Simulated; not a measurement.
Relaxed structure of NF3 on the (110) surface of GaAs, one molecule per 45.6 Å² (the molecule's atoms stand last):

```yaml
crystal:
  lattice:
    - [8.02671, 0.00000, 0.00000]
    - [0.00000, 5.67574, 0.00000]
    - [0.00000, 0.00000, 24.52853]
  atoms:
    - { symbol: Ga, position: [0.25000, 0.50000, 0.32615] }
    - { symbol: Ga, position: [0.75000, 0.50000, 0.32615] }
    - { symbol: As, position: [0.50000, 0.25000, 0.32615] }
    - { symbol: As, position: [0.00000, 0.25000, 0.32615] }
    - { symbol: Ga, position: [0.50000, 0.00000, 0.40796] }
    - { symbol: Ga, position: [0.00000, 0.00000, 0.40796] }
    - { symbol: As, position: [0.75000, 0.75000, 0.40796] }
    - { symbol: As, position: [0.25000, 0.75000, 0.40796] }
    - { symbol: Ga, position: [0.75015, 0.50566, 0.49496] }
    - { symbol: Ga, position: [0.25005, 0.50501, 0.49479] }
    - { symbol: As, position: [0.00002, 0.25635, 0.49015] }
    - { symbol: As, position: [0.50019, 0.25619, 0.49029] }
    - { symbol: Ga, position: [0.00026, 0.93966, 0.55610] }
    - { symbol: Ga, position: [0.50009, 0.93989, 0.55657] }
    - { symbol: As, position: [0.24971, 0.72266, 0.58231] }
    - { symbol: As, position: [0.75069, 0.72364, 0.58258] }
    - { symbol: F, position: [0.58902, 0.33167, 0.68954] }
    - { symbol: N, position: [0.47973, 0.15813, 0.67110] }
    - { symbol: F, position: [0.50791, 0.97589, 0.70819] }
    - { symbol: F, position: [0.32570, 0.24465, 0.68813] }
```

Method: DFT PBE+D3(BJ), scalar-relativistic, plane waves, PAW. Plane waves to 420 eV, a k mesh through Γ of 2×3×1 on the computed 20-atom cell and Gaussian smearing (0.05 eV); no spin polarisation. The cell repeats along c with a dipole correction in the vacuum.

The slab and the molecular layer are also computed alone at these places.

**Question.** How does the adsorption energy per molecule split into interaction and deformation?

**Answer.** E_ads = -0.162 eV: interaction of the rigid parts -0.158 eV, deformation of the slab +0.003 eV, deformation of the molecule with its lateral interactions -0.007 eV.

**Question.** How much charge moves across the plane at z = 15.38 Å, midway between slab and molecule?

**Answer.** About 0.02 electrons a cell move down to the slab; half the integral of |Δρ| is 0.06 e.

Wall times, where recorded: PBE+D3(BJ) cell relaxation (2 atoms), 5.2 s; PBE+D3(BJ) single point (3 runs, 4 to 20 atoms), 2.9 to 34 s each; PBE+D3(BJ) relaxation (5 runs, 4 to 20 atoms), 12 s to 16 min each. They ran on 4 threads of various Arm Neoverse and Intel Xeon processors. Launch command of the longest: `dft run input.yaml --threads 4 --pin off --max-ram 10240MiB --backend cpu --events-out ev --progress --plain --runs-dir out`. This isn't a like-for-like benchmark. The hosts were shared with other jobs. The program was a development build.
